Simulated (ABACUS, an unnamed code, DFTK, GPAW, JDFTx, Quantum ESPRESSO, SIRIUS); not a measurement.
# SrFeO3: 7 runs at one level of theory

```
CELL_PARAMETERS angstrom
3.82881 0.00000 0.00000
0.00000 3.82881 0.00000
0.00000 0.00000 3.82881
ATOMIC_POSITIONS crystal
Sr 0.00000 0.00000 0.00000
Fe 0.50000 0.50000 0.50000
O 0.50000 0.50000 0.00000
O 0.50000 0.00000 0.50000
O 0.00000 0.50000 0.50000
```

The cell is a database's computed one, not the measured one.

Alike in all runs: task single point; functional PBEsol; k mesh 7 × 7 × 7; occupations fermi-dirac, width 0.05 eV; collinear spin, ferromagnetic start; no spin-orbit coupling. Pressure is positive in compression and, in plane waves, holds the error of the finite cutoff.

```csv
program and potentials,plane-wave cutoff (eV),notes,pressure (GPa),net moment per atom (μB)
"Quantum ESPRESSO, GBRV 1.5 PBEsol",762,8.8 valence electrons an atom on average,?,?
"ABACUS, PseudoDojo NC SR 0.4.1 PBEsol standard, plane waves",1225,8.8 valence electrons an atom on average,-4.29,0.75
"DFTK, PseudoDojo SR PBEsol 0.4.1 standard (PBEsol)",1225,8.8 valence electrons an atom on average,-4.29,0.75
"unnamed code, all-electron LAPW, scalar-relativistic",-,-,-6.19,0.67
"JDFTx, PseudoDojo-SR-PBEsol-0.4.1-standard with smoothed tails",1225,8.8 valence electrons an atom on average,-4.29,0.75
"SIRIUS, PseudoDojo 0.4.1 PBEsol standard (scalar relativistic)",1228,8.8 valence electrons an atom on average,-4.28,0.75
"GPAW, PAW data sets generated for this functional",800,7.2 valence electrons an atom on average,-4.00,0.66
```

Problem. Estimate from the other rows what the run with Quantum ESPRESSO, GBRV 1.5 PBEsol gave.

Solution. Pressure -4.47 GPa; net moment per atom 0.72 μB. The other rows, which needn't bracket it: pressure -6.19 to -4.00; net moment per atom 0.66 to 0.75.

Time and hardware: PBEsol single point in the unnamed code, 20 s on 4 threads. The hosts were shared with other jobs. The unnamed code was a development build. The version of Quantum ESPRESSO was 7.5.
